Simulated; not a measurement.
**Yb₄Cl₆O — electric field gradients**

The cell is a COD entry, taken as it stands.

```cif
data_Yb4Cl6O
_symmetry_space_group_name_H-M 'P6_3mc'
_symmetry_Int_Tables_number 186
_cell_length_a 9.1460
_cell_length_b 9.1460
_cell_length_c 6.8940
_cell_angle_alpha 90.000
_cell_angle_beta 90.000
_cell_angle_gamma 120.000
loop_
_atom_site_label
_atom_site_type_symbol
_atom_site_symmetry_multiplicity
_atom_site_Wyckoff_symbol
_atom_site_fract_x
_atom_site_fract_y
_atom_site_fract_z
Yb1 Yb 2 b 0.3333 0.6667 0.4333
Yb3 Yb 6 c 0.1966 0.8033 0.0000
Cl9 Cl 6 c 0.4660 0.5340 0.7117
Cl15 Cl 6 c 0.1380 0.8620 0.3885
O O 2 b 0.3333 0.6667 0.1076
```

One atom of each set is listed.

The numbers come from a DFT calculation (PBE, plane waves and PAW, scalar-relativistic, 420 eV cutoff, Γ-centred 3×3×3 k-points, Fermi–Dirac smearing 0.02 eV).

V_zz is the principal component of the electric field gradient with the largest magnitude, η = (V_xx − V_yy)/V_zz and C_Q = eQV_zz/h.

Yb-173: I = 5/2, Q = 2800 mb; 37Cl: I = 3/2, Q = -63.93 mb; 17O: I = 5/2, Q = -25.58 mb. Quadrupole moments are those of Pyykkö's year-2017 table.

(1) Give the quadrupolar parameters of the distinct sites.

Answers

(1) 

```
site  atoms                                              first shell  V_zz (10²¹ V/m²)     η  C_Q (MHz)
 Yb1      2  1 O at 2.25 Å, 6 Cl at 2.85–3.11 Å; also 3 Cl at 3.53 Å             -29.3  0.00      -1984
 Yb3      6                       1 O at 2.29 Å, 7 Cl at 2.83–3.17 Å             -22.0  0.14      -1491
 Cl9      6                                      6 Yb at 2.85–3.53 Å              2.25  0.02      -3.49
Cl15      6                                      4 Yb at 2.83–3.11 Å             -2.30  0.05       3.56
   O      2                                      4 Yb at 2.25–2.29 Å              0.25  0.00     -0.152
```

An axis of threefold or higher order runs through Yb1 and O, so V_zz lies along it and η is zero. At Yb3 V_zz points along its shortest bond, to O (within 4°).

The values hang on the deposited positions: relaxing the atoms moves V_zz on O from 0.25 to 0.16. Without spin–orbit coupling the gradients at and beside Yb can be off by some per cent, at some sites by more. With a gap of 0.5 eV on this mesh, small gradients can still move by 0.1 × 10²¹ V/m² or more as the k-mesh gets denser.

Time and hardware: of two timed runs behind this (inputs of 22 atoms), the shorter took 54 s of wall time and the longer 2.6 min, on one thread of Intel Xeon 6975P-C (Granite Rapids). Launch command: `dft run input.yaml --threads 1 --pin off --max-ram 3072MiB --backend cpu --events-out ev --progress --plain --runs-dir out`. The hosts were shared, so the times are rough. The program was a development build.
